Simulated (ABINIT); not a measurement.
# SbAs (R3m) in ABINIT: notebook

The runs below take SbAs through relaxation of cell and atoms, single point, with LDA, PBEsol.

Program: ABINIT 10.8.3 (patched build). These are calculated values, not measurements. Logs are shortened: lines on timing, memory, paths and dates and some standing lists are left out, and cuts for length are marked. The log counts tension as positive stress, the text compression.

## 1. The structure

It takes space group R3m (No. 160, trigonal). The conventional cell has a = 4.065 Å, b = 4.065 Å, c = 11.150 Å, α = 90.00°, β = 90.00°, γ = 120.00°. Sb (site symmetry 3m) is surrounded by 3 As at 2.73 Å. As (site symmetry 3m) is surrounded by 3 Sb at 2.73 Å.

The cell is a database's computed one.

## 2. Relaxation of cell and atoms, LDA

Contents of run.abi:

```
pp_dirpath "./"
pseudos "Sb.upf, As.upf"

acell 8.3066971348 8.3066971348 8.3066971347
rprim
     0.4624308456     0.2669845732     0.8455039626
    -0.4624308456     0.2669845732     0.8455039626
     0.0000000000    -0.5339691464     0.8455039626
ntypat 2
znucl 51 33
natom 2
typat 1 2
chkprim 0
chksymtnons 0
tolsym 1.0e-6
xred
   0.7709015900   0.7709015900   0.7709015900
   0.2291004100   0.2291004100   0.2291004100

ecut 42.0
ecutsm 0.5

kptopt 1
ngkpt 6 6 6
nshiftk 1
shiftk 0.0 0.0 0.0

ixc 7

nband 19
occopt 3
tsmear 0.05 eV

nstep 80
tolvrs 1.0e-12

iomode 3
prteig 0
prtebands 0
prtwf 0
prtden 0

ionmov 2
optcell 2
ntime 50
tolmxf 2.0e-5
dilatmx 1.08
```

Potentials or basis: PseudoDojo NC SR LDA v0.4.1 standard.

Launch:

```bash
> mpirun --bind-to none -np 4 abinit run.abi > log 2>&1
```

run.abo:

```text
.Version 10.8.3 of ABINIT
 Symmetries : space group R3 m (#160); Bravais hR (rhombohedral)
================================================================================
 Values of the parameters that define the memory need of the present run
     intxc =       0    ionmov =       2      iscf =       7    lmnmax =       6
     lnmax =       6     mgfft =      54  mpssoang =       3    mqgrid =    3001
     natom =       2  nloc_mem =       1    nspden =       1   nspinor =       1
    nsppol =       1      nsym =       6    n1xccc =    2501    ntypat =       2
    occopt =       3   xclevel =       1
       mpw =        5894          nfft =      157464          nkpt =          32
================================================================================
================================================================================

--------------------------------------------------------------------------------
------------- Echo of variables that govern the present computation ------------
--------------------------------------------------------------------------------
 -outvars: echo values of preprocessed input variables --------
            acell      8.3066971348E+00  8.3066971348E+00  8.3066971347E+00 Bohr
              amu      1.21753000E+02  7.49215900E+01
          chkprim           0
      chksymtnons           0
          dilatmx      1.08000000E+00
             ecut      4.20000000E+01 Hartree
           ecutsm      5.00000000E-01 Hartree
           ionmov           2
              ixc           7
         kptrlatt        6    0    0      0    6    0      0    0    6
          kptrlen      4.60952758E+01
            natom           2
            nband          19
            ngfft          54      54      54
             nkpt          32
            nstep          80
             nsym           6
            ntime          50
           ntypat           2
           occopt           3
          optcell           2
           prtden           0
        prtebands           0
           prteig           0
            prtwf           0
            rprim      4.6243084560E-01  2.6698457320E-01  8.4550396260E-01
                      -4.6243084560E-01  2.6698457320E-01  8.4550396260E-01
                       0.0000000000E+00 -5.3396914640E-01  8.4550396260E-01
          spgroup         160
           tolmxf      2.00000000E-05
           tolsym      1.00000000E-06
           tolvrs      1.00000000E-12
           tsmear      1.83746611E-03 Hartree
            typat      1  2
           xangst     -7.0669497918E-19  2.1782501650E-11  8.5953853602E+00
                       3.7595689099E-18  6.4734675659E-12  2.5544198321E+00
            xcart     -1.3354599652E-18  4.1162962455E-11  1.6242924277E+01
                       7.1045555911E-18  1.2233080785E-11  4.8271538933E+00
             xred      7.7090159000E-01  7.7090159000E-01  7.7090159000E-01
[... 1256 lines left out ...]

 ----iterations are completed or convergence reached----

 Mean square residual over all n,k,spin=   45.466E-16; max=  18.086E-13
 reduced coordinates (array xred) for    2 atoms
       0.767280086800      0.767280086800      0.767280086800
       0.232721913200      0.232721913200      0.232721913200
 rms dE/dt=  3.8307E-06; max dE/dt=  3.8161E-06; dE/dt below (all hartree)
    1       0.000003816128      0.000003816128      0.000003816128
    2      -0.000003845275     -0.000003845275     -0.000003845275

 cartesian coordinates (angstrom) at end:
    1      0.00000000000000     0.00000000002047     8.07603261273263
    2      0.00000000000000     0.00000000000621     2.44952240131244

 cartesian forces (hartree/bohr) at end:
    1      0.00000000000000     0.00000000000000    -0.00000057777209
    2     -0.00000000000000    -0.00000000000000     0.00000057777209
 frms,max,avg= 3.3357687E-07 5.7777209E-07   0.000E+00  0.000E+00  2.198E-09 h/b

 cartesian forces (eV/Angstrom) at end:
    1      0.00000000000000     0.00000000000000    -0.00002971023548
    2     -0.00000000000000    -0.00000000000000     0.00002971023548
 frms,max,avg= 1.7153212E-05 2.9710235E-05   0.000E+00  0.000E+00  1.130E-07 e/A
 length scales=  7.954157693940  7.954157693940  7.954157693918 bohr
              =  4.209158980706  4.209158980706  4.209158980695 angstroms
 Fermi (or HOMO) energy (hartree) =   0.24551   Average Vxc (hartree)=  -0.40237
 Eigenvalues (hartree) for nkpt=  32  k points:
 kpt#   1, nband= 19, wtk=  0.00463, kpt=  0.0000  0.0000  0.0000 (reduced coord)
  -1.08256   -1.08256   -1.08202   -1.08202   -1.08173   -0.83376   -0.83376   -0.83285
  -0.83285   -0.83259   -0.27290    0.05217    0.16337    0.17229    0.17229    0.33114
   0.35955    0.35955    0.45829
      occupation numbers for kpt#   1
   2.00000    2.00000    2.00000    2.00000    2.00000    2.00000    2.00000    2.00000
   2.00000    2.00000    2.00000    2.00000    2.00000    2.00000    2.00000    0.00000
   0.00000    0.00000    0.00000
 prteigrs : prtvol=0 or 1, do not print more k-points.

--- !EnergyTerms
iteration_state     : {dtset: 1, itime: 12, icycle: 1, }
comment             : Components of total free energy in Hartree
kinetic             :  1.29168328342041E+02
hartree             :  5.14073656089404E+01
xc                  : -4.57834686052872E+01
Ewald energy        : -1.15360027205779E+02
psp_core            :  4.92541092926085E+00
local_psp           : -1.50832092639483E+02
non_local_psp       : -7.02404856967250E+01
internal            : -1.96714969267031E+02
'-kT*entropy'       : -7.73713393275354E-05
total_energy        : -1.96715046638370E+02
total_energy_eV     : -5.35288911447286E+03
band_energy         : -1.89255863965297E+01
...

 rms coord change=  3.6215E-03   atom, delta coord (reduced):
     1       -0.003621503200     -0.003621503200     -0.003621503200
     2        0.003621503200      0.003621503200      0.003621503200

 Cartesian components of stress tensor (hartree/bohr^3)
  sigma(1 1)=  8.83674814E-09  sigma(3 2)= -2.25703644E-13
  sigma(2 2)=  8.83573750E-09  sigma(3 1)=  0.00000000E+00
  sigma(3 3)= -1.04328067E-08  sigma(2 1)=  0.00000000E+00

-Cartesian components of stress tensor (GPa)         [Pressure= -7.1000E-05 GPa]
- sigma(1 1)=  2.59986106E-04  sigma(3 2)= -6.64043047E-09
- sigma(2 2)=  2.59956372E-04  sigma(3 1)=  0.00000000E+00
- sigma(3 3)= -3.06943770E-04  sigma(2 1)=  0.00000000E+00

== END DATASET(S) ==============================================================
================================================================================

 -outvars: echo values of variables after computation  --------
            acell      7.9541576939E+00  7.9541576939E+00  7.9541576939E+00 Bohr
           etotal     -1.9671504664E+02
            fcart      6.0495431592E-23  7.3424518838E-18 -5.7777209116E-07
                      -6.0495431592E-23 -7.3424518838E-18  5.7777209116E-07
            rprim      4.7844084739E-01  2.7622795204E-01  8.3354212494E-01
                      -4.7844084739E-01  2.7622795204E-01  8.3354212494E-01
                       0.0000000000E+00 -5.5245590408E-01  8.3354212494E-01
           strten      8.8367481440E-09  8.8357374993E-09 -1.0432806690E-08
                      -2.2570364420E-13  0.0000000000E+00  0.0000000000E+00
           xangst      1.7179838559E-16  2.0466699704E-11  8.0760326127E+00
                       3.6808577868E-18  6.2068384531E-12  2.4495224013E+00
             xred      7.6728008680E-01  7.6728008680E-01  7.6728008680E-01
                       2.3272191320E-01  2.3272191320E-01  2.3272191320E-01
 Calculation completed.
```

Wall time 11 min (4 MPI ranks of AMD EPYC 7R43 (Zen 3), shared host); peak memory 0.36 GiB.

What came out:

```yaml
Free_energy: -5352.8891 eV
Relaxed_volume: 24.65 Å³/atom
Relaxed_cell: a = 4.209 Å, b = 4.209 Å, c = 4.209 Å, α = 57.17°, β = 57.17°, γ = 57.17°
Space_group_after_relaxing_to_0.05_Å: R3m (No. 160)
Energy_gained_by_relaxing: 22.9 meV/atom
Ionic_steps: 12
Pressure_after_relaxing: 0.0 GPa
Band_gap_on_the_k_mesh: none (metal or under the smearing width)
```

Step by step:
| step | energy change (eV) | largest force (eV/Å) | pressure (GPa) | volume (Å³) |
| --- | --- | --- | --- | --- |
| 1 | 0.0000 | 0.0397 | -3.12 | 53.20 |
| 2 | -0.0092 | 0.0219 | -2.56 | 52.69 |
| 3 | -0.0286 | 0.2891 | 0.23 | 50.39 |
| 4 | -0.0305 | 0.2614 | 0.17 | 50.34 |
| 5 | -0.0442 | 0.0206 | 0.28 | 49.16 |
| 6 | -0.0446 | 0.0481 | 0.07 | 49.24 |
| 7 | -0.0449 | 0.0611 | -0.07 | 49.29 |
| 8 | -0.0454 | 0.0554 | -0.17 | 49.33 |
| 9 | -0.0457 | 0.0282 | -0.13 | 49.33 |
| 10 | -0.0458 | 0.0054 | -0.04 | 49.30 |
| 11 | -0.0458 | 0.0002 | 0.00 | 49.29 |
| 12 | -0.0458 | 0.0000 | 0.00 | 49.29 |

Final structure:
```
CELL_PARAMETERS angstrom
2.01383 1.16269 3.50851
-2.01383 1.16269 3.50851
0.00000 -2.32537 3.50851
ATOMIC_POSITIONS crystal
Sb 0.76728 0.76728 0.76728
As 0.23272 0.23272 0.23272
```

## 3. Single point, LDA (cell relaxed)

Contents of run.abi:

```
# Pseudopotentials
pp_dirpath "./"
pseudos "Sb.upf, As.upf"

# Structure
acell 7.95415769 7.95415769 7.9541576869
rprim
     0.4784408474     0.2762279532     0.8335421246
    -0.4784408474     0.2762279532     0.8335421246
     0.0000000000    -0.5524559042     0.8335421249
ntypat 2
znucl 51 33
natom 2
typat 1 2
xred
     0.7672800900     0.7672800900     0.7672800900
     0.2327219100     0.2327219100     0.2327219100
chkprim 0
chksymtnons 0
tolsym 1.0e-6

# Plane-wave basis
ecut 1142.878222 eV

# k points
kptopt 1
ngkpt 6 6 6
nshiftk 1
shiftk 0.0 0.0 0.0

# Exchange and correlation
ixc 7

# Bands and occupations
nband 19
occopt 3
tsmear 0.05 eV

# SCF cycle
nstep 100
tolvrs 1.0e-10

# Output
iomode 3
prtwf 0
prtden 0
prteig 0
prtebands 0
enunit 1
```

Potentials or basis: PseudoDojo NC SR LDA v0.4.1 standard.

Launch:

```bash
> mpirun --bind-to none -np 4 abinit run.abi > log 2>&1
```

Run time: 47 s. Hardware: 4 MPI ranks of AMD EPYC 7R43 (Zen 3), shared host; peak memory 0.32 GiB.

The run converged. Its results:

```yaml
Free_energy: -5352.8892 eV
Pressure: 0.0 GPa
Band_gap_on_the_k_mesh: none (metal or under the smearing width)
Valence_electrons_inside_the_program's_atomic_spheres: Sb 11.21; As 12.32
```

Levels at points of the mesh, in eV from the Fermi level:
| k point | band 13 | band 14 | band 15 | band 16 | band 17 | band 18 |
| --- | --- | --- | --- | --- | --- | --- |
| (0.00, 0.00, 0.00) | -2.23 | -1.99 | -1.99 | 2.33 | 3.10 | 3.10 |
| (0.50, 0.00, 0.00) | -2.20 | -2.07 | -0.51 | -0.19 | 0.45 | 0.65 |
| (0.50, 0.50, 0.00) | -6.01 | -4.11 | -4.04 | 1.60 | 5.42 | 6.06 |
| (0.50, 0.50, 0.50) | -1.55 | -1.55 | -0.69 | 0.27 | 0.27 | 1.32 |

The run has no spin-orbit coupling, so splittings on Sb are missing.

(Part 1 of 2 ends here.)
